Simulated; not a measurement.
**PtSe2: Ti on a Pt site**

Theory: DFT PBE, scalar-relativistic, plane waves, PAW. Settings: 420 eV cutoff, 2×2×2 k-mesh, shifted by half a step, Gaussian smearing of 0.01 eV, collinear spin.

Host crystal, relaxed:

```xyz
3
Lattice="3.7516 0.0000 0.0000 -1.8758 3.2489 0.0000 0.0000 0.0000 6.5013" Properties=species:S:1:pos:R:3 pbc="T T T"
Pt    0.0000    0.0000    0.0000
Se    1.8758    1.0830    5.1948
Se    0.0000    2.1660    1.3066
```

Supercell of 27 atoms, rows in host cell vectors: -2 -1 1; 1 -1 1; 1 2 1. Atoms relax at the host's cell from a start displaced at random by 0.05 Å near the defect, so other minima may exist. The cell is small, so energies carry finite-size errors of tenths of an eV. The host's Kohn–Sham gap is 0.82 eV.

Spin-orbit coupling is left out, which matters for the bands and energies of heavy elements. Starting moments were lost in some runs.

Defect: Ti on a Pt site at (0.000, 0.000, 0.000) of the host cell, charge +1.

(1) Give the relaxed supercell.

Results:

(1)
```
Ti Pt Se
1.0
    -5.62734   -3.24895    6.50133
     5.62734   -3.24895    6.50133
     0.00000    6.49789    6.50133
Ti Pt Se
1 8 18
Direct
  0.66655 0.96102 0.37208
  0.66850 0.67019 0.66139
  0.33307 0.33376 0.32852
  0.99675 0.66853 0.32912
  0.34056 0.00223 0.66247
  0.66849 0.33323 0.99825
  0.33603 0.66993 0.99770
  0.00099 0.33364 0.66151
  0.00370 0.00280 0.99766
  0.70465 0.68371 0.37212
  0.71114 0.38137 0.70764
  0.37494 0.04317 0.37179
  0.04317 0.37958 0.37198
  0.37940 0.71369 0.70898
  0.71573 0.04402 0.05535
  0.37932 0.38062 0.03991
  0.05225 0.04414 0.70716
  0.04672 0.71438 0.03964
  0.62108 0.27636 0.28752
  0.63257 0.95942 0.64867
  0.28508 0.62404 0.28720
  0.96001 0.95903 0.28805
  0.29028 0.29180 0.61692
  0.62585 0.62381 0.95025
  0.29379 0.95950 0.95145
  0.95768 0.62238 0.61765
  0.95767 0.29140 0.95083
```
Around the defect: 2 Se at 2.48 Å, 1 Se at 2.60 Å, 1 Se at 2.61 Å, 1 Se at 2.76 Å, 1 Se at 2.77 Å. The run ended with a moment of 0.50 μB, which may not be the ground spin state.

Wall times with 27 atoms in the input, where recorded: PBE single point, 9.4 s on 4 threads of Arm Neoverse V2; PBE relaxation (3 runs), 3.5 to 6.7 min each on 4 threads of Intel Xeon 6975P-C (Granite Rapids). Launch command: `dft run input.yaml --threads 4 --pin off --max-ram 10240MiB --backend cpu --events-out ev --progress --plain --runs-dir out`. Each time covers all that its run computed. The machines were shared, and the program was a development build.
